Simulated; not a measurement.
Runs of the program on SnSb. Symmetry: Fm-3m, No. 225, cubic system. The conventional cell has a = 6.130 Å, b = 6.130 Å, c = 6.130 Å, α = 90.00°, β = 90.00°, γ = 90.00°. Sb (site symmetry m-3m) is surrounded by 6 Sn at 3.06 Å. Around Sn (site symmetry m-3m) lie 6 Sb at 3.06 Å. Measurements of this composition are mostly on another form, of space group No. 166.

| task | level | potentials or basis | spin | fixed moment (μB) | cell | k mesh | cutoff (eV) | smearing | basis error allowed | gap on the mesh (eV) | pressure (GPa) | V0 of scaled cells (Å³/atom) | B0 (GPa) |
| --- | --- | --- | --- | --- | --- | --- | --- | --- | --- | --- | --- | --- | --- |
| band structure | BLYP+D3(BJ)+ATM | all-electron PAW datasets made for the crystal | collinear, random start | - | cell strained at random at fixed volume | 8 × 8 × 8 | 240 | gaussian 0.01 eV | - | - | 0.4 | - | - |
| single point | PBE | all-electron LAPW, scalar-relativistic | off | - | as given | 5 × 5 × 5 | 186 | fermi-dirac 0.03 eV | 0.002 eV/atom | none | 1.4 | - | - |
| equation of state | PBE | all-electron LAPW, inner shells corrected to Dirac's equation | collinear, zero start, total moment locked | 0.0 | as given | 8 × 8 × 8 | - | gaussian 0.05 eV | 0.002 eV/atom | - | - | 29.63 | (a) |
| single point | PBE | all-electron LAPW, scalar-relativistic | off | - | as given | 8 × 8 × 8 | 202 | fermi-dirac 0.05 eV | 0.001 eV/atom | none | 1.6 | - | - |
| single point | PBE | all-electron LAPW, scalar-relativistic | off | - | atoms moved at random, drawn with an rms of 0.05 Å | 8 × 8 × 8 | 208 | fermi-dirac 0.05 eV | 0.001 eV/atom | none | 1.6 | - | - |
| equation of state | PBE | all-electron LAPW, scalar-relativistic | off | - | as given | 8 × 8 × 8 | - | fermi-dirac 0.05 eV | 0.0005 eV/atom | - | - | (b) | 50 |
| electron localisation function | PBE+D3(BJ) | all-electron PAW datasets made for the crystal | off | - | as given | 8 × 8 × 8 | 240 | fermi-dirac 0.1 eV | - | none | -0.8 | - | - |

Fill in the values left out.

(a) 51; (b) 29.65.

Caveats: pairwise dispersion overbinds metals, which lowers pressure and volume (some runs); spin-orbit coupling is left out, which moves the levels of the heavy elements (some runs); the starting moments weren't kept (some runs); the k mesh is thin for a metal, which can move the energy by tens of meV per atom (some runs); the total moment is fixed, so each spin has its own Fermi level (some runs).

A k mesh can miss the band edges, and the runs leave out spin-orbit coupling on Sb, Sn.

A gap of «none» marks a metal or a gap under the smearing width.

The runs don't all hold the same shells in valence.

Run times: 7 timed runs behind this (inputs of 2 atoms) took 3.5 s to 2.7 min of wall time each (median 57 s), on one thread of various AMD EPYC and Arm Neoverse processors. For example: PBE single point (3 runs), 3.5 to 95 s each; PBE equation of state (2 runs), 57 s to 2.7 min each. Each time covers all that its run computed. The hosts were shared, so the times are rough. The program was a development build.
